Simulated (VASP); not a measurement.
# Ti2O (P-3m1) in VASP: further runs, part 2 of 2

VASP 6.6.1. Earlier steps stand in the parts before.

### Step 4. Single point, PBE, collinear spin, typed start

Input file INCAR:

```
SYSTEM = Ti2O
PREC     = Accurate       ! precision mode
ENCUT    = 520            ! plane-wave cutoff, eV
EDIFF    = 1E-6           ! SCF threshold, eV
ISMEAR   = -1             ! smearing method
SIGMA    = 0.05           ! smearing width, eV
LREAL    = .False.        ! projectors in reciprocal space
LASPH    = .True.         ! aspherical terms in the spheres
NELM     = 150            ! most SCF steps
ALGO     = Normal         ! electronic algorithm
ISIF     = 2              ! what is computed and relaxed
LWAVE    = .False.        ! write WAVECAR
LCHARG   = .True.         ! write CHGCAR
ISPIN    = 2              ! spin polarisation
MAGMOM   = 1 1 0          ! initial moments
LORBIT   = 11             ! projections on sites
LMAXMIX  = 4              ! l up to which the mixer works
GGA      = PE             ! functional
LELF     = .True.         ! ELF
LVHAR    = .True.       
NBANDS   = 26             ! bands
```

Input file KPOINTS:

```
regular mesh
0
Gamma
  8 8 4
  0 0 0
```

Input file POSCAR:

```
Ti2O
1.0
    2.9193980200      0.0000000000      0.0000000000
   -1.4596990100      2.5282728500      0.0000000000
    0.0000000000      0.0000000000      4.7130000000
Ti O
2 1
Direct
    0.6666666700      0.3333333300      0.2787400000
    0.3333333300      0.6666666700      0.7212600000
    0.0000000000      0.0000000000      0.0000000000
```

Potentials or basis: VASP PAW PBE potentials, release 64 (Ti_sv, O).

The run is started by

```bash
$ cat potpaw_PBE.64/Ti_sv/POTCAR potpaw_PBE.64/O/POTCAR > POTCAR
$ mpirun -np 1 vasp_std > vasp.out
```

OUTCAR:

```text
SYSTEM = Ti2O
   PREC = Accurate
   ENCUT = 520
   EDIFF = 1E-6
   ISMEAR = -1
   LREAL = .False.
   LASPH = .True.
   NELM = 150
   ISIF = 2
   ISPIN = 2
   LORBIT = 11
   GGA = PE

 ion  position               nearest neighbor table
   1  0.667  0.333  0.279-   3 2.14   3 2.14   3 2.14   2 2.68   2 2.68   2 2.68
   2  0.333  0.667  0.721-   3 2.14   3 2.14   3 2.14   1 2.68   1 2.68   1 2.68
   3  0.000  0.000  0.000-   1 2.14   2 2.14   1 2.14   2 2.14   1 2.14   2 2.14

  LATTYP: Found a hexagonal cell.
 ALAT       =     2.9193980200
 C/A-ratio  =     1.6143739112

  Lattice vectors:

 A1 = (   2.9193980200,   0.0000000000,   0.0000000000)
 A2 = (  -1.4596990100,   2.5282728500,   0.0000000000)
 A3 = (   0.0000000000,   0.0000000000,   4.7130000000)

Analysis of symmetry for initial positions (statically):
=====================================================================
 Subroutine PRICEL returns:
 Original cell was already a primitive cell.

[... 1594 lines left out ...]

------------------------ aborting loop because EDIFF is reached ----------------------------------------

  FORCE on cell =-STRESS in cart. coord.  units (eV):
  Direction    XX          YY          ZZ          XY          YZ          ZX
  --------------------------------------------------------------------------------------
  -------------------------------------------------------------------------------------
  Total        2.2368709      2.2368709      3.4549291      0.0000000      0.0000000      0.0000000
  in kB      103.0236207    103.0236208    159.1237621      0.0000000      0.0000000      0.0000000
  external PRESSURE =     121.7236679 kB  Pullay stress =       0.0000000 kB

 VOLUME and BASIS-vectors are now :
 -----------------------------------------------------------------------------
  energy-cutoff  :      520.00
  volume of cell :       34.79
      direct lattice vectors                 reciprocal lattice vectors
     2.919398020  0.000000000  0.000000000     0.342536370  0.197763465  0.000000000
    -1.459699010  2.528272850  0.000000000     0.000000000  0.395526931  0.000000000
     0.000000000  0.000000000  4.713000000     0.000000000  0.000000000  0.212179079

 POSITION                                       TOTAL-FORCE (eV/Angst)
 -----------------------------------------------------------------------------------
      1.45970      0.84276      1.31370         0.000000      0.000000     -1.073902
     -0.00000      1.68552      3.39930         0.000000      0.000000      1.073902
      0.00000      0.00000      0.00000        -0.000000      0.000000      0.000000
 -----------------------------------------------------------------------------------
    total drift:                                0.000000      0.000000     -0.000000

  FREE ENERGIE OF THE ION-ELECTRON SYSTEM (eV)
  ---------------------------------------------------
  free  energy   TOTEN  =       -25.9233034891 eV

  energy  without entropy=      -25.9144381919  energy(sigma->0) =      -25.91887084

 total charge

# of ion       s       p       d       tot
------------------------------------------
    1        2.221   6.187   1.948  10.356
    2        2.221   6.187   1.948  10.356
    3        1.558   3.504   0.000   5.063
--------------------------------------------------
tot          6.000  15.879   3.895  25.774

 magnetization (x)

# of ion       s       p       d       tot
------------------------------------------
    1        0.000  -0.000  -0.000  -0.000
    2        0.000  -0.000  -0.000  -0.000
    3       -0.000   0.000   0.000   0.000
--------------------------------------------------
tot         -0.000   0.000  -0.000   0.000
```

stdout:

```text
POSCAR found type information on POSCAR TiO
 POSCAR found :  2 types and       3 ions
 scaLAPACK will be used
 LDA part: xc-table for (Slater+PW92), standard interpolation
 POSCAR, INCAR and KPOINTS ok, starting setup
 FFT: planning ... GRIDC
 FFT: planning ... GRID_SOFT
 FFT: planning ... GRID
 WAVECAR not read
 entering main loop
```

It took 36 s on 1 thread of Intel Xeon Platinum 8488C (Sapphire Rapids), shared host; peak memory 0.19 GiB.

What came out:

* Free energy: -25.9233 eV
* Pressure: 12.2 GPa
* Largest force: 1.074 eV/Å
* Band gap on the k mesh: none (metal or under the smearing width)
* Net moment: 0.00 μB per cell
* Valence electrons inside the program's atomic spheres: Ti 10.36; O 5.06

Forces in eV/Å, atoms in the order of the input:
```
Ti   0.000  0.000 -1.074
Ti   0.000  0.000  1.074
O    0.000  0.000  0.000
```

Caveat: semilocal functionals often make such compounds metallic where correlation or magnetic order opens a gap, which also shifts bond lengths; forces of over 1 eV/Å show positions far from the minimum, so gaps and moduli don't describe the material at rest.

### Step 5. Single point, PBE, collinear spin, typed start

Input file INCAR:

```
SYSTEM = Ti2O
PREC = Accurate
ENCUT = 520
EDIFF = 1E-6
ISMEAR = -1
SIGMA = 0.1
LREAL = .FALSE.
LASPH = .TRUE.
NELM = 150
ALGO = Fast
ISIF = 2
LWAVE = .FALSE.
LCHARG = .FALSE.
ISPIN = 2
MAGMOM = 1 1 0
LORBIT = 11
LMAXMIX = 4
GGA = PE
NBANDS = 26
```

Input file KPOINTS:

```
Automatic mesh
0
G
  8 8 4
  0 0 0
```

POSCAR is that of step 4.

The run is started by

```bash
$ cat potpaw_PBE.64/Ti_sv/POTCAR potpaw_PBE.64/O/POTCAR > POTCAR
$ mpirun -np 1 vasp_std > vasp.out
```

It took 82 s on 1 thread of Intel Xeon Platinum 8488C (Sapphire Rapids), shared host; peak memory 0.19 GiB.

Results (log left out):

| Property | Result |
| --- | --- |
| Free energy | -25.9357 eV |
| Pressure | 12.2 GPa |
| Largest force | 1.080 eV/Å |
| Band gap on the k mesh | none (metal or under the smearing width) |
| Net moment | 0.00 μB per cell |
| Valence electrons inside the program's atomic spheres | Ti 10.36; O 5.06 |

Forces on the atoms (eV/Å):
```
Ti   0.000  0.000 -1.080
Ti   0.000  0.000  1.080
O    0.000  0.000  0.000
```

Stress tensor (GPa, compression positive):
```
10.24  0.00  0.00
 0.00 10.24  0.00
 0.00  0.00 16.05
```

Levels at points of the mesh, in eV from the Fermi level:
Spin up:
| k point | band 12 | band 13 | band 14 | band 15 | band 16 | band 17 | band 18 | band 19 |
| --- | --- | --- | --- | --- | --- | --- | --- | --- |
| (0.00, 0.00, 0.00) | -5.79 | -3.78 | -0.48 | 0.33 | 0.41 | 0.41 | 0.90 | 0.90 |
| (0.50, 0.00, 0.00) | -6.32 | -2.86 | -1.44 | -0.52 | 1.20 | 1.64 | 2.93 | 3.02 |
| (0.00, 0.00, 0.50) | -5.88 | -2.06 | -1.65 | 0.06 | 0.06 | 1.37 | 1.93 | 1.93 |
| (0.50, 0.00, 0.50) | -6.22 | -1.65 | -1.46 | -0.68 | -0.46 | 0.77 | 2.91 | 3.02 |
Spin down:
| k point | band 12 | band 13 | band 14 | band 15 | band 16 | band 17 | band 18 | band 19 |
| --- | --- | --- | --- | --- | --- | --- | --- | --- |
| (0.00, 0.00, 0.00) | -5.79 | -3.78 | -0.48 | 0.33 | 0.41 | 0.41 | 0.90 | 0.90 |
| (0.50, 0.00, 0.00) | -6.32 | -2.86 | -1.44 | -0.52 | 1.20 | 1.64 | 2.93 | 3.02 |
| (0.00, 0.00, 0.50) | -5.88 | -2.06 | -1.65 | 0.06 | 0.06 | 1.37 | 1.93 | 1.93 |
| (0.50, 0.00, 0.50) | -6.22 | -1.65 | -1.46 | -0.68 | -0.46 | 0.77 | 2.91 | 3.02 |

Caveat: semilocal functionals often make such compounds metallic where correlation or magnetic order opens a gap, which also shifts bond lengths; forces of over 1 eV/Å show positions far from the minimum, so gaps and moduli don't describe the material at rest.
